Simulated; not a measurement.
CaIrO3:

```
CELL_PARAMETERS angstrom
1.57330 -4.93450 0.00000
1.57330 4.93450 0.00000
0.00000 0.00000 7.30190
ATOMIC_POSITIONS crystal
Ir 0.00000 0.00000 0.00000
Ir 0.00000 0.00000 0.50000
Ca 0.75020 0.24980 0.25000
Ca 0.24980 0.75020 0.75000
O 0.62760 0.37240 0.55050
O 0.37240 0.62760 0.05050
O 0.37240 0.62760 0.44950
O 0.62760 0.37240 0.94950
O 0.07560 0.92440 0.25000
O 0.92440 0.07560 0.75000
```

Base run:

```yaml
Program: an electronic-structure code
Functional: PBEsol
Potentials_or_basis: built-in PAW
Cutoff: "420 eV (not typed: the program's choice for these potentials)"
k_mesh: 9 × 9 × 4
Occupations: fermi-dirac, width 0.05 eV
Spin: no spin polarisation
```

Its results: band gap on the k mesh none (metal or under the smearing width); pressure -4.0 GPa; largest force 0.314 eV/Å.

Problem. The run is repeated on the same cell with these changes: functional from PBEsol to r2SCAN; cutoff from 420 eV (not typed: the program's choice for these potentials) to 500 eV (not typed: the program's choice for these potentials). What comes out?

Solution. Band gap on the k mesh none (metal or under the smearing width); pressure -1.6 GPa; largest force 0.211 eV/Å.

Caveats: spin-orbit coupling is left out, which moves the levels of the heavy elements; the PAW data sets come from PBE, with cores solved anew for the run's functional, which leaves a small shift of forces and pressure.

Wall times with 10 atoms in the input: PBEsol band structure, 25 s on 4 threads of Arm Neoverse V2; r2SCAN band structure, 26 s on 4 threads of AMD EPYC 7R13 (Zen 3). Launch command: `dft run input.yaml --threads 4 --pin off --max-ram 11264MiB --backend cpu --events-out ev --progress --plain --runs-dir out`. Each time covers all that its run computed. The hosts were shared with other jobs. The program was a development build.
